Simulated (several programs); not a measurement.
InBi₂S₄Cl (C2/m) from semi-empirical methods to plane-wave DFT

An 8-atom cell of InBi₂S₄Cl (C2/m) from a materials database, relaxed with r2SCAN+rVV10 in the unnamed code, was computed with several methods. It is monoclinic, C2/m (No. 12); a = 12.381 Å, b = 3.907 Å, c = 8.469 Å, β = 115.0° in the conventional setting, 23.21 Å³ an atom. Around In lie 6 S at 2.59–2.65 Å; around Bi lie 6 S at 2.68–3.25 Å and 2 Cl at 3.12 Å; around S lie 1 In at 2.59 Å and 3 Bi at 2.68–3.25 Å; around S lie 2 In at 2.65 Å and 3 Bi at 2.71–3.14 Å; around Cl lie 4 Bi at 3.12 Å. Spin-unpolarised throughout; all numbers are computed.

```xyz
8
Lattice="6.1906 -1.9537 0.0275 6.1906 1.9537 0.0275 -3.6125 0.0000 7.6602" Properties=species:S:1:pos:R:3 pbc="T T T"
In    0.0000    0.0000    0.0000
Bi    8.8619    0.0000    2.1636
Bi   -0.0933    0.0000    5.5515
S     0.8598    0.0000    2.4450
S     4.4432    0.0000    0.4405
S     7.9089    0.0000    5.2701
S     4.3254    0.0000    7.2746
Cl    4.3843    0.0000    3.8576
```

Gaps and times are for a single point on this cell; volume and bulk modulus come from each method's own relaxation or energy curve at fixed shape, which is too stiff where a cell has free coordinates or axes. Times are rough, from shared hosts (Arm Neoverse V1; Arm Neoverse V2), and each method has its own mesh and cell size. A double dagger marks a value from a curve with shape and coordinates held. PM6 (MOPAC), PM7 (MOPAC), GFN2-xTB (tblite) treat a cluster of cells at its zone centre, which samples few k points: where these miss a band edge, the gap comes out too large for that reason alone. Gaps from k meshes are read at a limited set of points (mesh, symmetry points, PBE's band edges), so each method's own least gap may be somewhat smaller. xTB and the PM methods were fitted mostly to molecules, and can miss a solid's gap by electronvolts. Minimal bases can be far off for gaps. Times of the plane-wave rungs are withheld (a dash), since they come from other jobs, hosts and meshes; the meshes of hybrids and Hartree-Fock don't converge their gaps to the digits shown. Curves at held shape can't give the bulk modulus of a layered or molecular crystal, so none is listed. GLLB-SC's gap includes the derivative discontinuity. d marks a direct gap, i an indirect one (no mark: not told apart), a dash a value that wasn't computed or didn't pass its checks.

```json
{"method": "PBE-D3(BJ)", "kind": "semilocal", "gap (eV)": "–", "own volume (Å³/atom)": "22.89", "bulk modulus (GPa)": "–", "atoms computed": "8", "processor time": "–"}
{"method": "r2SCAN+rVV10", "kind": "semilocal", "gap (eV)": "–", "own volume (Å³/atom)": "23.21", "bulk modulus (GPa)": "–", "atoms computed": "8", "processor time": "–"}
{"method": "light PBE (260 eV, its own mesh)", "kind": "light plane-wave", "gap (eV)": "1.58 i", "own volume (Å³/atom)": "–", "bulk modulus (GPa)": "–", "atoms computed": "8", "processor time": "4.6 s"}
{"method": "GFN2-xTB (tblite)", "kind": "tight binding", "gap (eV)": "1.66", "own volume (Å³/atom)": "21.16‡", "bulk modulus (GPa)": "–", "atoms computed": "cluster", "processor time": "–"}
{"method": "PBE/SZV (CP2K)", "kind": "small basis", "gap (eV)": "1.42 i", "own volume (Å³/atom)": "24.89‡", "bulk modulus (GPa)": "–", "atoms computed": "8", "processor time": "–"}
{"method": "PM7 (MOPAC)", "kind": "semi-empirical", "gap (eV)": "3.95", "own volume (Å³/atom)": "22.38‡", "bulk modulus (GPa)": "–", "atoms computed": "cluster", "processor time": "–"}
{"method": "PM6 (MOPAC)", "kind": "semi-empirical", "gap (eV)": "3.93", "own volume (Å³/atom)": "–", "bulk modulus (GPa)": "–", "atoms computed": "cluster", "processor time": "–"}
{"method": "PBE", "kind": "semilocal", "gap (eV)": "1.56 i", "own volume (Å³/atom)": "–", "bulk modulus (GPa)": "–", "atoms computed": "8", "processor time": "–"}
{"method": "PBE/DZVP (CP2K)", "kind": "small basis", "gap (eV)": "1.50 i", "own volume (Å³/atom)": "24.31‡", "bulk modulus (GPa)": "–", "atoms computed": "8", "processor time": "–"}
{"method": "r2SCAN", "kind": "semilocal", "gap (eV)": "1.95 i", "own volume (Å³/atom)": "–", "bulk modulus (GPa)": "–", "atoms computed": "8", "processor time": "–"}
{"method": "GLLB-SC (GPAW)", "kind": "model potential", "gap (eV)": "2.85", "own volume (Å³/atom)": "–", "bulk modulus (GPa)": "–", "atoms computed": "8", "processor time": "–"}
{"method": "PBE+SOC", "kind": "semilocal", "gap (eV)": "1.40 i", "own volume (Å³/atom)": "–", "bulk modulus (GPa)": "–", "atoms computed": "8", "processor time": "–"}
{"method": "PBE0", "kind": "hybrid", "gap (eV)": "2.99 i", "own volume (Å³/atom)": "–", "bulk modulus (GPa)": "–", "atoms computed": "8", "processor time": "–"}
{"method": "HSE06", "kind": "hybrid", "gap (eV)": "2.34 i", "own volume (Å³/atom)": "–", "bulk modulus (GPa)": "–", "atoms computed": "8", "processor time": "–"}
```

Against HSE06 (2.34 eV) the nearest gap at the points sampled is that of r2SCAN (-0.39 eV) and the farthest that of PM7 (MOPAC) (+1.61 eV). HSE06 is only a yardstick of convenience, and nearness to it can be luck.

Runs without a result: GFN1-xTB (tblite) (single point).

Only the rows marked +SOC include spin-orbit coupling.
